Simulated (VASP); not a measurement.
AlPt3, 4 atoms in the cell. It takes space group Pm-3m (No. 221, cubic). The conventional cell has a = 3.876 Å, b = 3.876 Å, c = 3.876 Å, α = 90.00°, β = 90.00°, γ = 90.00°. Al (site symmetry m-3m) has 12 Pt at 2.74 Å as nearest neighbours. Pt (site symmetry 4/mmm) is surrounded by 4 Al at 2.74 Å and 8 Pt at 2.74 Å. The cell comes from a database or a generator and needn't be the stable form of this composition. The cell isn't the ideal one: cell and atoms relaxed tightly for response.

* Program: VASP 6.6.1
* Task: single point
* Functional: PBEsol
* Potentials or basis: VASP PAW PBE potentials, release 64 (Al, Pt)
* Cutoff: 520 eV
* k mesh: 12 × 12 × 12
* Occupations: fermi-dirac, width 0.15 eV
* Spin: no spin polarisation
* Dipole correction: no
* Further INCAR settings: ALGO = Normal; EDIFF = 1e-06; NBANDS = 24

Potentials or basis: VASP PAW PBE potentials, release 64 (Al, Pt).

Run with:

```console
$ cat potpaw_PBE.64/Al/POTCAR potpaw_PBE.64/Pt/POTCAR > POTCAR
$ mpirun -np 1 vasp_std > vasp.out
```

Hardware: 1 thread of Intel(R) Xeon(R) 6975P-C (Granite Rapids) (shared host).

Estimate the wall time of this run.

Wall time 62 s on 1 thread of Intel(R) Xeon(R) 6975P-C (Granite Rapids) (shared host), peak memory 0.24 GiB. Counts: scf iterations 12, k points 84.
